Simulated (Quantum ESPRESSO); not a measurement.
## NiO2 in Quantum ESPRESSO: the effect of functional

Crystal: NiO2.

```xyz
3
Lattice="2.4377 -1.4070 0.0000 2.4377 1.4070 0.0000 -1.6073 0.0000 4.5253" Properties=species:S:1:pos:R:3 pbc="T T T"
Ni    0.0000    0.0000    0.0000
O     3.2268    0.0000    1.0453
O     0.0413    0.0000    3.4800
```

Alike in all runs:

- Program: Quantum ESPRESSO 7.5
- Task: single point
- Potentials or basis: PseudoDojo 0.4 SR PBEsol stringent
- Cutoff: 1415 eV
- Density cutoff: 5660 eV
- k mesh: 8 × 8 × 4
- Occupations: gaussian, width 0.05 eV
- Spin: collinear spin, ferromagnetic start
- Starting moments: [4.0, 0.0, 0.0] μB
- Hubbard terms: Ni d U = 5 eV

```tsv
functional	gap on the mesh (eV)	pressure (GPa)	largest force (eV/Å)
revPBE	?	?	?
RPBE	0.47	-3.1	1.39
PW91	0.71	-9.5	1.64
```

Problem. What does the run with functional revPBE give?

Solution. gap on the mesh 0.51 eV; pressure -4.4 GPa; largest force 1.45 eV/Å.

Caveats: the potentials were made for another functional, which shifts forces and pressure; the moment fell far below its start of 4 μB, so a state of higher moment may lie lower in energy.

A k mesh can miss the band edges.

Runs at the PBE level aren't shown here.

Wall time of the runs with 3 atoms in the input: RPBE+U single point, 3.2 min; PW91+U single point, 3.4 min; revPBE+U single point, 4 min. They ran on 2 MPI ranks of Arm Neoverse V1. Launch command: `OMP_NUM_THREADS=1 mpirun -n 2 pw.x -nk 2 -in pw.in > pw.out`. The times give a sense of scale, and aren't a controlled comparison. The hosts were shared with other jobs.
